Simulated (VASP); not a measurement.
Runs of VASP 6.6.1 on HfPbO3. It takes space group Pm-3m (No. 221, cubic). The conventional cell has a = 4.166 Å, b = 4.166 Å, c = 4.166 Å, α = 90.00°, β = 90.00°, γ = 90.00°. Hf (site symmetry m-3m) is surrounded by 6 O at 2.08 Å. Pb (site symmetry m-3m) is surrounded by 12 O at 2.95 Å. Around O (site symmetry 4/mmm) lie 2 Hf at 2.08 Å. The cell comes from a database or a generator and needn't be the stable form of this composition.

| task | cell | k mesh | cutoff (eV) | smearing | gap on the mesh (eV) | pressure (GPa) |
| --- | --- | --- | --- | --- | --- | --- |
| electric field gradients | Pm-3m, 14.46 Å³/atom | 8 × 8 × 8 | 520 | gaussian 0.01 eV | 2.39 | -1.6 |
| single point | Pm-3m, 14.35 Å³/atom | 4 × 4 × 4 | 520 | gaussian 0.1 eV | 2.40 | -0.3 |
| relaxation of cell and atoms | relaxed from: cell and atoms relaxed tightly for response | 8 × 8 × 8 | 600 | gaussian 0.01 eV | (a) | 0.0 |
| single point | cell and atoms relaxed tightly for response | 8 × 8 × 8 | 520 | gaussian 0.01 eV | 2.39 | -1.6 |

Alike in all rows: level PBE; potentials or basis VASP PAW PBE potentials, release 64 (Hf_pv, Pb_d, O); no spin polarisation.

Task: Fill in the values left out.

Result: (a) 2.42.

Caveats: spin-orbit coupling is left out, which as a rule narrows the gap of such compounds by several tenths of an eV.

A k mesh can miss the band edges, and the runs leave out spin-orbit coupling on Hf, Pb.

Run times: 4 timed runs behind this (inputs of 5 atoms) took 41 s to 8.5 min of wall time each, on one MPI rank of AMD EPYC 7R13 (Zen 3). Of these: PBE single point (2 runs), 41 to 78 s each; PBE cell relaxation, 8.5 min. Launch command: `mpirun -np 1 vasp_std > vasp.out`. Each time covers all that its run computed. The hosts were shared, so the times are rough.
